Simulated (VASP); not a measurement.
Wanted: the native input for a VASP 6.6.1 run.

| Quantity | Value |
| --- | --- |
| Task | relaxation of cell and atoms |
| Functional | PBEsol |
| Potentials or basis | VASP PAW PBE potentials, release 64 (Zr_sv, N) |
| Cutoff | 600 eV |
| k mesh | 8 × 8 × 8 |
| Occupations | gaussian, width 0.1 eV |
| Spin | no spin polarisation |
| Dipole correction | no |
| Further INCAR settings | ALGO = Normal; EDIFF = 1e-06; IBRION = 2; EDIFFG = -0.05; NSW = 80; ISIF = 3 |

The structure of ZrN lies in POSCAR:

```
ZrN
1.0
    0.0000000000      2.3308635666      2.3308635666
    2.3308635666      0.0000000000      2.3308635666
    2.3308635666      2.3308635666      0.0000000000
Zr N
1 1
Direct
    0.0000000000      0.0000000000      0.0000000000
    0.2500000000      0.2500000000      0.2500000000
```

The cell comes from a database or a generator and needn't be the stable form of this composition.

The cell isn't the ideal one: Mn -> Zr on all its sites, in the parent's cell.

One way to write it, as run:

INCAR

```
  ALGO = Normal
  EDIFF = 1E-6
  EDIFFG = -0.05
  ENCUT = 600
  GGA = PS
  IBRION = 2
  ISIF = 3
  ISMEAR = 0
  LASPH = True
  LCHARG = False
  LREAL = False
  LWAVE = False
  NELM = 100
  NSW = 80
  PREC = Accurate
  SIGMA = 0.1
```

KPOINTS

```
k-points
0
Gamma
  8 8 8
```

Potentials or basis: VASP PAW PBE potentials, release 64 (Zr_sv, N).

Command:

```console
$ cat potpaw_PBE.64/Zr_sv/POTCAR potpaw_PBE.64/N/POTCAR > POTCAR
$ mpirun -np 1 vasp_std > vasp.out
```

Results of the run:

- Relaxed volume: 14.99 Å³/atom
- Relaxed cell: a = 3.487 Å, b = 3.487 Å, c = 3.487 Å, α = 60.00°, β = 60.00°, γ = 60.00°
- Space group after relaxing (to 0.05 Å): F-43m (No. 216)
- Energy gained by relaxing: 275.4 meV/atom
- Ionic steps: 4
- Pressure after relaxing: -0.5 GPa
- Band gap on the k mesh: none (metal or under the smearing width)

Caveat: the volume moved by over 15 % at a fixed basis, so the end points are rough; the PAW data sets were made with another functional, which shifts forces and pressure a little.

Wall time 35 s on 1 thread of Intel(R) Xeon(R) Platinum 8488C (Sapphire Rapids) (shared host), peak memory 0.16 GiB.
